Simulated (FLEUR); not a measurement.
# YbS (Fm-3m) in FLEUR: further runs

The runs below take YbS through equation of state, with r2SCAN.

Everything below comes from runs of FLEUR MaX-R8.1 (later development tree). Logs are shortened: lines on timing, memory, paths and dates and some standing lists are left out, and cuts for length are marked.

## 1. The structure

Symmetry: Fm-3m, No. 225, cubic system. The conventional cell has a = 5.677 Å, b = 5.677 Å, c = 5.677 Å, α = 90.00°, β = 90.00°, γ = 90.00°. Around Yb (site symmetry m-3m) lie 6 S at 2.84 Å. Around S (site symmetry m-3m) lie 6 Yb at 2.84 Å.

## 2. Equation of state, r2SCAN, collinear spin, ferromagnetic start, 21.50 Å³/atom (volume scaled by 0.94)

Input file inp.xml:

```xml
<?xml version="1.0" encoding="UTF-8" standalone="no"?>
<fleurInput fleurInputVersion="0.39">
   <comment>
      YbS                                                                                                 
   </comment>
   <calculationSetup>
      <cutoffs Kmax="4.76" Gmax="14.7" GmaxXC="14.7" numbands="0"/>
      <scfLoop itmax="80" minDistance="0.0001" maxIterBroyd="30" imix="Anderson" alpha="0.05" precondParam="0.0" spinf="2.0" sdNocoIR="T"/>
      <coreElectrons ctail="F" frcor="F" kcrel="0" coretail_lmax="0"/>
      <xcFunctional name="LibXC" relativisticCorrections="F">
         <LibXCName exchange="mgga_x_r2scan" correlation="mgga_c_r2scan"/>
         <AuxGGA exchange="117" correlation="130"/>
      </xcFunctional>
      <magnetism jspins="2"/>
      <soc l_soc="F" theta="0.0" phi="0.0" spav="F"/>
      <expertModes spex="0" secvar="F"/>
      <geometryOptimization l_f="F" forcealpha="1.0" forcemix="BFGS" epsdisp="0.00001" epsforce="0.00001"/>
      <ldaU l_linMix="F" mixParam="0.05" spinf="1.0"/>
   </calculationSetup>
   <cell>
      <bzIntegration valenceElectrons="30.0" mode="hist" fermiSmearingEnergy="0.00183747">
         <kPointListSelection listName="default-1"/>
         <!-- k-points included here -->
         <xi:include xmlns:xi="http://www.w3.org/2001/XInclude" href="kpts.xml"> </xi:include>
      </bzIntegration>
      <!-- symmetry operations included here -->
      <xi:include xmlns:xi="http://www.w3.org/2001/XInclude" href="sym.xml"> </xi:include>
      <bulkLattice scale="0.9795861087">
         <bravaisMatrix>
            <row-1>    0.0000000000000000     5.3639876046770993     5.3639876046770993</row-1>
            <row-2>    5.3639876046770993     0.0000000000000000     5.3639876046770993</row-2>
            <row-3>    5.3639876046770993     5.3639876046770993     0.0000000000000000</row-3>
         </bravaisMatrix>
      </bulkLattice>
   </cell>
   <atomSpecies>
      <species name="Ytterbium 1.001" element="Yb" atomicNumber="70">
         <mtSphere radius="2.66" gridPoints="879" logIncrement="0.015"/>
         <atomicCutoffs lmax="10" lnonsphr="10"/>
         <electronConfig flipSpins="F">
            <coreConfig>(1s1/2) (2s1/2) (2p1/2) (2p3/2) (3s1/2) (3p1/2) (3p3/2) (4s1/2) (3d3/2) (3d5/2) (4p1/2) (4p3/2) (4d3/2) (4d5/2)</coreConfig>
            <valenceConfig>(5s1/2) (5p1/2) (5p3/2) (6s1/2) (4f5/2) (4f7/2)</valenceConfig>
         </electronConfig>
         <energyParameters s="6" p="5" d="5" f="4"/>
         <lo type="SCLO" l="0" n="5" eDeriv="0"/>
         <lo type="HELO" l="1" n="6" eDeriv="0"/>
         <lo type="HELO" l="1" n="6" eDeriv="1"/>
         <lo type="SCLO" l="2" n="5" eDeriv="2"/>
         <lo type="SCLO" l="3" n="4" eDeriv="2"/>
      </species>
      <species name="Sulfur (S)" element="S" atomicNumber="16">
         <mtSphere radius="2.06" gridPoints="705" logIncrement="0.016"/>
         <atomicCutoffs lmax="9" lnonsphr="9"/>
         <electronConfig flipSpins="F">
            <coreConfig>(1s1/2) (2s1/2) (2p1/2) (2p3/2)</coreConfig>
            <valenceConfig>(3s1/2) (3p1/2) (3p3/2)</valenceConfig>
            <stateOccupation state="(3p1/2)" spinUp="0.666667" spinDown="0.666667"/>
            <stateOccupation state="(3p3/2)" spinUp="1.333333" spinDown="1.333333"/>
         </electronConfig>
         <energyParameters s="3" p="3" d="3" f="4"/>
         <lo type="SCLO" l="0" n="3" eDeriv="2"/>
         <lo type="SCLO" l="1" n="3" eDeriv="2"/>
         <lo type="SCLO" l="2" n="3" eDeriv="2"/>
         <lo type="SCLO" l="3" n="4" eDeriv="2"/>
      </species>
   </atomSpecies>
   <atomGroups>
      <atomGroup species="Ytterbium 1.001">
         <relPos label="                   1">1.000/2.000 1.000/2.000 1.000/2.000</relPos>
         <force calculate="T" relaxXYZ="TTT"/>
      </atomGroup>
      <atomGroup species="Sulfur (S)">
         <relPos label="                   2">.0000000000 .0000000000 .0000000000</relPos>
         <force calculate="T" relaxXYZ="TTT"/>
      </atomGroup>
   </atomGroups>
   <output dos="F" band="F" slice="F">
      <checks vchk="F" cdinf="F"/>
      <bandDOS minEnergy="-.5*Htr" maxEnergy="0.5*Htr" sigma="0.015" storeEVData="T"/>
      <vacuumDOS vacdos="F" integ="F" star="F" nstars="0" locx1="0.0" locy1="0.0" locx2="0.0" locy2="0.0" nstm="0" tworkf="0.0"/>
      <unfoldingBand unfoldBand="F" supercellX="1" supercellY="1" supercellZ="1"/>
      <plotting iplot="0" polar="F">
         <plot TwoD="T" vec1="  1.0  0.0  0.0" vec2="  0.0  1.0  0.0" vec3="  0.0  0.0  1.0" zero="  0.0  0.0  0.0" file="plot"/>
      </plotting>
      <chargeDensitySlicing numkpt="0" minEigenval="0.0" maxEigenval="0.0" nnne="0" pallst="F"/>
      <specialOutput eonly="F"/>
      <moessbauerParams electricFieldGradient="T" isomerShift="T" coreHyperfine="T" valenceHyperfine="T"/>
      <magneticCircularDichroism mcd="F" energyLo="-10.0" energyUp="0.0"/>
   </output>
  <!-- We include the file relax.xml here to enable relaxations (see documentation) -->
  <xi:include xmlns:xi="http://www.w3.org/2001/XInclude" href="relax.xml"> <xi:fallback/> </xi:include>
</fleurInput>
```

Potentials or basis: all-electron, FLAPW.

On the command line:

```bash
$ inpgen -f crystal.txt -profile fastHighL
$ # inp.xml edited to the form shown
$ fleur_MPI -warn_only
```

Standard output:

```text
Welcome to FLEUR        (www.flapw.de)
      MaX-Release 8.1          (www.max-centre.eu)
 func_ids         498         497         498         497
 MetaGGA potential functional detected - V_tau will be computed
 Auxiliary Potential for radial basis: exchange=         117  correlation=         130
The functional 'Re-regularized SCAN exchange by Furness et al' is an exchange functional, it belongs to the 'MGGA' family and is defined in the reference(s):
[1] J. W. Furness, A. D. Kaplan, J. Ning, J. P. Perdew, and J. Sun.,  J. Phys. Chem. Lett. 11, 8208-8215 (2020)
[2] J. W. Furness, A. D. Kaplan, J. Ning, J. P. Perdew, and J. Sun.,  J. Phys. Chem. Lett. 11, 9248-9248 (2020)
The functional 'Re-regularized SCAN correlation by Furness et al' is a correlation functional, it belongs to the 'MGGA' family and is defined in the reference(s):
[1] J. W. Furness, A. D. Kaplan, J. Ning, J. P. Perdew, and J. Sun.,  J. Phys. Chem. Lett. 11, 8208-8215 (2020)
[2] J. W. Furness, A. D. Kaplan, J. Ning, J. P. Perdew, and J. Sun.,  J. Phys. Chem. Lett. 11, 9248-9248 (2020)
 Using same functional for VXC and EXC

 ========== k-point set info ==========
 Selected k-point list: default-1
 k-point list type: mesh
 8 x 8 x 8
 Number of k points: 29

 ------------Calculation Setup---------------------------
 Number of MPI-tasks      :            1
 Number of PE/node        :            1
 Number of OMP-threads    :            1
 Most efficient MPI parallelization for:
           1          29
 Additional eigenvalue parallelization possible
 Number of basis functions:          614
 Approximate size of matrices (H+S) per k-point:         0.006 GB
 --------------------------------------------------------
The functional 'Hammer, Hansen, and Norskov' is an exchange functional, it belongs to the 'GGA' family and is defined in the reference(s):
[1] B. Hammer, L. B. Hansen, and J. K. Nørskov.,  Phys. Rev. B 59, 7413 (1999)
The functional 'Perdew, Burke & Ernzerhof' is a correlation functional, it belongs to the 'GGA' family and is defined in the reference(s):
[1] J. P. Perdew, K. Burke, and M. Ernzerhof.,  Phys. Rev. Lett. 77, 3865 (1996)
[2] J. P. Perdew, K. Burke, and M. Ernzerhof.,  Phys. Rev. Lett. 78, 1396 (1997)
 Using same functional for VXC and EXC
 Using auxiliary GGA potential for the first iteration of MetaGGA calculation.
 Reset of history
 Reset of history
 Iteration:     1   Distance:      62.32292596 me/bohr^3
The functional 'Hammer, Hansen, and Norskov' is an exchange functional, it belongs to the 'GGA' family and is defined in the reference(s):
[1] B. Hammer, L. B. Hansen, and J. K. Nørskov.,  Phys. Rev. B 59, 7413 (1999)
The functional 'Perdew, Burke & Ernzerhof' is a correlation functional, it belongs to the 'GGA' family and is defined in the reference(s):
[1] J. P. Perdew, K. Burke, and M. Ernzerhof.,  Phys. Rev. Lett. 77, 3865 (1996)
[2] J. P. Perdew, K. Burke, and M. Ernzerhof.,  Phys. Rev. Lett. 78, 1396 (1997)
 Using same functional for VXC and EXC
 Iteration:     2   Distance:      41.75194856 me/bohr^3
The functional 'Hammer, Hansen, and Norskov' is an exchange functional, it belongs to the 'GGA' family and is defined in the reference(s):
[1] B. Hammer, L. B. Hansen, and J. K. Nørskov.,  Phys. Rev. B 59, 7413 (1999)
The functional 'Perdew, Burke & Ernzerhof' is a correlation functional, it belongs to the 'GGA' family and is defined in the reference(s):
[1] J. P. Perdew, K. Burke, and M. Ernzerhof.,  Phys. Rev. Lett. 77, 3865 (1996)
[2] J. P. Perdew, K. Burke, and M. Ernzerhof.,  Phys. Rev. Lett. 78, 1396 (1997)
 Using same functional for VXC and EXC
 Iteration:     3   Distance:      39.36118415 me/bohr^3
The functional 'Hammer, Hansen, and Norskov' is an exchange functional, it belongs to the 'GGA' family and is defined in the reference(s):
[1] B. Hammer, L. B. Hansen, and J. K. Nørskov.,  Phys. Rev. B 59, 7413 (1999)
The functional 'Perdew, Burke & Ernzerhof' is a correlation functional, it belongs to the 'GGA' family and is defined in the reference(s):
[1] J. P. Perdew, K. Burke, and M. Ernzerhof.,  Phys. Rev. Lett. 77, 3865 (1996)
[2] J. P. Perdew, K. Burke, and M. Ernzerhof.,  Phys. Rev. Lett. 78, 1396 (1997)
 Using same functional for VXC and EXC
 Iteration:     4   Distance:      15.11456308 me/bohr^3
The functional 'Hammer, Hansen, and Norskov' is an exchange functional, it belongs to the 'GGA' family and is defined in the reference(s):
[1] B. Hammer, L. B. Hansen, and J. K. Nørskov.,  Phys. Rev. B 59, 7413 (1999)
The functional 'Perdew, Burke & Ernzerhof' is a correlation functional, it belongs to the 'GGA' family and is defined in the reference(s):
[1] J. P. Perdew, K. Burke, and M. Ernzerhof.,  Phys. Rev. Lett. 77, 3865 (1996)
[2] J. P. Perdew, K. Burke, and M. Ernzerhof.,  Phys. Rev. Lett. 78, 1396 (1997)
 Using same functional for VXC and EXC
 Iteration:     5   Distance:       5.67041727 me/bohr^3
The functional 'Hammer, Hansen, and Norskov' is an exchange functional, it belongs to the 'GGA' family and is defined in the reference(s):
[1] B. Hammer, L. B. Hansen, and J. K. Nørskov.,  Phys. Rev. B 59, 7413 (1999)
The functional 'Perdew, Burke & Ernzerhof' is a correlation functional, it belongs to the 'GGA' family and is defined in the reference(s):
[1] J. P. Perdew, K. Burke, and M. Ernzerhof.,  Phys. Rev. Lett. 77, 3865 (1996)
[2] J. P. Perdew, K. Burke, and M. Ernzerhof.,  Phys. Rev. Lett. 78, 1396 (1997)
 Using same functional for VXC and EXC
 Iteration:     6   Distance:       3.86265336 me/bohr^3
The functional 'Hammer, Hansen, and Norskov' is an exchange functional, it belongs to the 'GGA' family and is defined in the reference(s):
[1] B. Hammer, L. B. Hansen, and J. K. Nørskov.,  Phys. Rev. B 59, 7413 (1999)
The functional 'Perdew, Burke & Ernzerhof' is a correlation functional, it belongs to the 'GGA' family and is defined in the reference(s):
[1] J. P. Perdew, K. Burke, and M. Ernzerhof.,  Phys. Rev. Lett. 77, 3865 (1996)
[2] J. P. Perdew, K. Burke, and M. Ernzerhof.,  Phys. Rev. Lett. 78, 1396 (1997)
 Using same functional for VXC and EXC
[... 40 lines left out ...]
[2] J. P. Perdew, K. Burke, and M. Ernzerhof.,  Phys. Rev. Lett. 78, 1396 (1997)
 Using same functional for VXC and EXC
 Iteration:    13   Distance:       0.00758850 me/bohr^3
The functional 'Hammer, Hansen, and Norskov' is an exchange functional, it belongs to the 'GGA' family and is defined in the reference(s):
[1] B. Hammer, L. B. Hansen, and J. K. Nørskov.,  Phys. Rev. B 59, 7413 (1999)
The functional 'Perdew, Burke & Ernzerhof' is a correlation functional, it belongs to the 'GGA' family and is defined in the reference(s):
[1] J. P. Perdew, K. Burke, and M. Ernzerhof.,  Phys. Rev. Lett. 77, 3865 (1996)
[2] J. P. Perdew, K. Burke, and M. Ernzerhof.,  Phys. Rev. Lett. 78, 1396 (1997)
 Using same functional for VXC and EXC
 Iteration:    14   Distance:       0.00175802 me/bohr^3
The functional 'Hammer, Hansen, and Norskov' is an exchange functional, it belongs to the 'GGA' family and is defined in the reference(s):
[1] B. Hammer, L. B. Hansen, and J. K. Nørskov.,  Phys. Rev. B 59, 7413 (1999)
The functional 'Perdew, Burke & Ernzerhof' is a correlation functional, it belongs to the 'GGA' family and is defined in the reference(s):
[1] J. P. Perdew, K. Burke, and M. Ernzerhof.,  Phys. Rev. Lett. 77, 3865 (1996)
[2] J. P. Perdew, K. Burke, and M. Ernzerhof.,  Phys. Rev. Lett. 78, 1396 (1997)
 Using same functional for VXC and EXC
 Iteration:    15   Distance:       0.00085106 me/bohr^3
The functional 'Hammer, Hansen, and Norskov' is an exchange functional, it belongs to the 'GGA' family and is defined in the reference(s):
[1] B. Hammer, L. B. Hansen, and J. K. Nørskov.,  Phys. Rev. B 59, 7413 (1999)
The functional 'Perdew, Burke & Ernzerhof' is a correlation functional, it belongs to the 'GGA' family and is defined in the reference(s):
[1] J. P. Perdew, K. Burke, and M. Ernzerhof.,  Phys. Rev. Lett. 77, 3865 (1996)
[2] J. P. Perdew, K. Burke, and M. Ernzerhof.,  Phys. Rev. Lett. 78, 1396 (1997)
 Using same functional for VXC and EXC
 Iteration:    16   Distance:       0.00137774 me/bohr^3
The functional 'Hammer, Hansen, and Norskov' is an exchange functional, it belongs to the 'GGA' family and is defined in the reference(s):
[1] B. Hammer, L. B. Hansen, and J. K. Nørskov.,  Phys. Rev. B 59, 7413 (1999)
The functional 'Perdew, Burke & Ernzerhof' is a correlation functional, it belongs to the 'GGA' family and is defined in the reference(s):
[1] J. P. Perdew, K. Burke, and M. Ernzerhof.,  Phys. Rev. Lett. 77, 3865 (1996)
[2] J. P. Perdew, K. Burke, and M. Ernzerhof.,  Phys. Rev. Lett. 78, 1396 (1997)
 Using same functional for VXC and EXC
 Iteration:    17   Distance:       0.00009125 me/bohr^3

 ********************************************************************
 Run finished successfully
 Stop message:
   all done
 ********************************************************************
```

It took 95 s on 1 thread of Intel Xeon 6975P-C (Granite Rapids), shared host; peak memory 0.15 GiB.

What came out:

* Free energy: -393867.6934 eV
* Band gap on the k mesh: none (metal or under the smearing width)
* Net moment: 0.00 μB per cell
* Valence electrons inside the program's atomic spheres: Yb 22.19; S 4.19 (radii Yb 2.66, S 2.06 bohr)

Caveat: the meta-GGA is that of a development version, with a GGA for the radial functions and cores and without core tails; spin-orbit coupling is left out, which moves the levels of the heavy elements; without U or exact exchange the f levels are misplaced, which can close gaps and shift moments and volumes.

## 3. Equation of state, r2SCAN, collinear spin, ferromagnetic start, 21.96 Å³/atom (volume scaled by 0.96)

inp.xml, as its differences from that of step 2:

```diff
@@ -27,3 +27,3 @@
       <xi:include xmlns:xi="http://www.w3.org/2001/XInclude" href="sym.xml"> </xi:include>
-      <bulkLattice scale="0.9795861087">
+      <bulkLattice scale="0.9864848297">
          <bravaisMatrix>
```

Potentials or basis: all-electron, FLAPW.

On the command line:

```bash
$ inpgen -f crystal.txt -profile fastHighL
$ # inp.xml edited to the form shown
$ fleur_MPI -warn_only
```

It took 1.7 min on 1 thread of Intel Xeon 6975P-C (Granite Rapids), shared host; peak memory 0.15 GiB.

Results (log left out):

```
Free energy                                           : -393867.6891 eV
Band gap on the k mesh                                : none (metal or under the smearing width)
Net moment                                            : 0.00 μB per cell
Valence electrons inside the program's atomic spheres : Yb 22.17; S 4.18 (radii Yb 2.66, S 2.06 bohr)
```

Caveat: the meta-GGA is that of a development version, with a GGA for the radial functions and cores and without core tails; spin-orbit coupling is left out, which moves the levels of the heavy elements; without U or exact exchange the f levels are misplaced, which can close gaps and shift moments and volumes.

## 4. Equation of state, r2SCAN, collinear spin, ferromagnetic start, 22.87 Å³/atom

inp.xml, as its differences from that of step 3:

```diff
@@ -27,3 +27,3 @@
       <xi:include xmlns:xi="http://www.w3.org/2001/XInclude" href="sym.xml"> </xi:include>
-      <bulkLattice scale="0.9864848297">
+      <bulkLattice scale="1.0000000000">
          <bravaisMatrix>
```

On the command line:

```bash
$ inpgen -f crystal.txt -profile fastHighL
$ # inp.xml edited to the form shown
$ fleur_MPI -warn_only
```

Wall time 1.9 min (1 thread of Intel Xeon 6975P-C (Granite Rapids), shared host); peak memory 0.16 GiB.

It converged, with:

* Free energy: -393867.6596 eV
* Band gap on the k mesh: none (metal or under the smearing width)
* Net moment: 0.00 μB per cell
* Valence electrons inside the program's atomic spheres: Yb 22.13; S 4.16 (radii Yb 2.66, S 2.06 bohr)

Caveat: the meta-GGA is that of a development version, with a GGA for the radial functions and cores and without core tails; spin-orbit coupling is left out, which moves the levels of the heavy elements; without U or exact exchange the f levels are misplaced, which can close gaps and shift moments and volumes.

## 5. Equation of state, r2SCAN, collinear spin, ferromagnetic start, 23.78 Å³/atom (volume scaled by 1.04)

inp.xml, as its differences from that of step 4:

```diff
@@ -27,3 +27,3 @@
       <xi:include xmlns:xi="http://www.w3.org/2001/XInclude" href="sym.xml"> </xi:include>
-      <bulkLattice scale="1.0000000000">
+      <bulkLattice scale="1.0131594038">
          <bravaisMatrix>
```

On the command line:

```bash
$ inpgen -f crystal.txt -profile fastHighL
$ # inp.xml edited to the form shown
$ fleur_MPI -warn_only
```

Run time: 2.1 min. Hardware: 1 thread of Intel Xeon 6975P-C (Granite Rapids), shared host; peak memory 0.15 GiB.

The run converged. Its results:

```yaml
Free_energy: -393867.6063 eV
Band_gap_on_the_k_mesh: none (metal or under the smearing width)
Net_moment: 0.00 μB per cell
Valence_electrons_inside_the_program's_atomic_spheres: Yb 22.10; S 4.14 (radii Yb 2.66, S 2.06 bohr)
```

Caveat: the meta-GGA is that of a development version, with a GGA for the radial functions and cores and without core tails; spin-orbit coupling is left out, which moves the levels of the heavy elements; without U or exact exchange the f levels are misplaced, which can close gaps and shift moments and volumes.

## 6. Equation of state, r2SCAN, collinear spin, ferromagnetic start, 24.24 Å³/atom (volume scaled by 1.06)

inp.xml, as its differences from that of step 5:

```diff
@@ -27,3 +27,3 @@
       <xi:include xmlns:xi="http://www.w3.org/2001/XInclude" href="sym.xml"> </xi:include>
-      <bulkLattice scale="1.0131594038">
+      <bulkLattice scale="1.0196128224">
          <bravaisMatrix>
```

Potentials or basis: all-electron, FLAPW.

On the command line:

```bash
$ inpgen -f crystal.txt -profile fastHighL
$ # inp.xml edited to the form shown
$ fleur_MPI -warn_only
```

It took 2.2 min on 1 thread of Intel Xeon 6975P-C (Granite Rapids), shared host; peak memory 0.16 GiB.

It converged, with:

```
Free energy                                           : -393867.5726 eV
Band gap on the k mesh                                : none (metal or under the smearing width)
Net moment                                            : 0.00 μB per cell
Valence electrons inside the program's atomic spheres : Yb 22.09; S 4.13 (radii Yb 2.66, S 2.06 bohr)
```

Caveat: the meta-GGA is that of a development version, with a GGA for the radial functions and cores and without core tails; spin-orbit coupling is left out, which moves the levels of the heavy elements; without U or exact exchange the f levels are misplaced, which can close gaps and shift moments and volumes.

## 7. Equation of state, r2SCAN, collinear spin, program default start

Potentials or basis: all-electron, FLAPW.

This step only gathers the single runs of the series.

Results:

```yaml
Equilibrium_volume: "21.49 Å³/atom (rough: see the caveat)"
Bulk_modulus: 68 GPa (rough)
```

Energy against volume, from the lowest point:
| volume (Å³/atom) | energy (meV/atom) |
| --- | --- |
| 21.498 | 0.00 |
| 21.955 | 2.15 |
| 22.870 | 16.88 |
| 23.785 | 43.55 |
| 24.242 | 60.38 |

Caveat: the minimum lies near or beyond the end of the volumes run; the meta-GGA is that of a development version, with a GGA for the radial functions and cores and without core tails; spin-orbit coupling is left out, which moves the levels of the heavy elements; without U or exact exchange the f levels are misplaced, which can close gaps and shift moments and volumes.
